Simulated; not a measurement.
# LaRhSi3 (LaSi3Rh-type): a single-point run

Aim: a sound single-point run of LaRhSi3 (LaSi3Rh-type). The structure is shown as the input types it.

Method: DFT r2SCAN, scalar-relativistic, plane waves, PAW.

1 further run of the same task is left out (it didn't finish). Runs told in other sessions of the task aren't counted.

### 1 The structure to begin with

It takes space group I4mm (No. 107, tetragonal). The conventional cell has a = 4.273 Å, b = 4.273 Å, c = 9.857 Å, α = 90.00°, β = 90.00°, γ = 90.00°. La (site symmetry 4mm) is surrounded by 12 Si at 3.15 to 3.35 Å and 5 Rh at 3.38 to 3.41 Å. Rh (site symmetry 4mm) is surrounded by 5 Si at 2.39 to 2.40 Å. Si (site symmetry 4mm) has 1 Rh at 2.40 Å and 4 Si at 2.59 Å and 4 La at 3.15 Å in its first shell of neighbours. Si (site symmetry 2mm) has 2 Rh at 2.39 Å and 2 Si at 2.59 Å and 4 La at 3.17 to 3.35 Å in its first shell of neighbours.

Structure file:

```
La Rh Si
1.0
    -2.13665    2.13665    4.92864
     2.13665   -2.13665    4.92864
     2.13665    2.13665   -4.92864
La Rh Si
1 1 3
Direct
  0.99994 0.99994 0.00000
  0.65448 0.65448 0.00000
  0.41136 0.41136 0.00000
  0.26210 0.76210 0.50000
  0.76210 0.26210 0.50000
```

### 2 Running it

Contents of input.yaml:

```yaml
crystal:
  lattice:
    - [-2.1366512519, 2.1366512519, 4.9286390548]
    - [2.1366512519, -2.1366512519, 4.9286390548]
    - [2.1366512519, 2.1366512519, -4.9286390548]
  atoms:
    - { symbol: La, position: [0.9999436177, 0.9999436177, 0.0] }
    - { symbol: Rh, position: [0.6544844823, 0.6544844823, 0.0] }
    - { symbol: Si, position: [0.4113630735, 0.4113630735, 0.0] }
    - { symbol: Si, position: [0.2621039082, 0.7621039082, 0.5] }
    - { symbol: Si, position: [0.7621039082, 0.2621039082, 0.5] }
basis:
  ecutwfc: 500
  ecutrho_ratio: 4
kpoints:
  mp_grid: { grid: [10, 10, 10] }
hamiltonian:
  xc: r2scan
scf:
  occupations: { method: gaussian, width: 0.05 }
  max_iter: 75
output:
  forces: true
  stress: true
magnetization:
  spin_polarized: true
  initial_magnetization: 1
```

Command:

```bash
> dft run input.yaml --threads 4 --pin off --max-ram 7168MiB --backend cpu --events-out ev --progress --plain --runs-dir out
```

What happens when this is run?

The run converged and reported no error, with warnings (seeded moment not kept, stability check not made). Its log warns: «the starting moments were not kept: the SCF closed with an absolute magnetisation of 1.3e-5 μB, where they sum to 1 μB in size (5 sites) ...»

In the input, magnetization.spin_polarized is true; magnetization.initial_magnetization is 1. A typed moment is only a start; here the run ends at the energy of the run without it (within 1 meV an atom), so the result stands.

No remedy is needed.

Of two timed runs behind this (inputs of 5 atoms), the shorter took 55 s of wall time and the longer 84 s, on 4 threads of Arm Neoverse V2. For example: r2SCAN single point, 84 s. The hosts were shared, and the program was a development build.
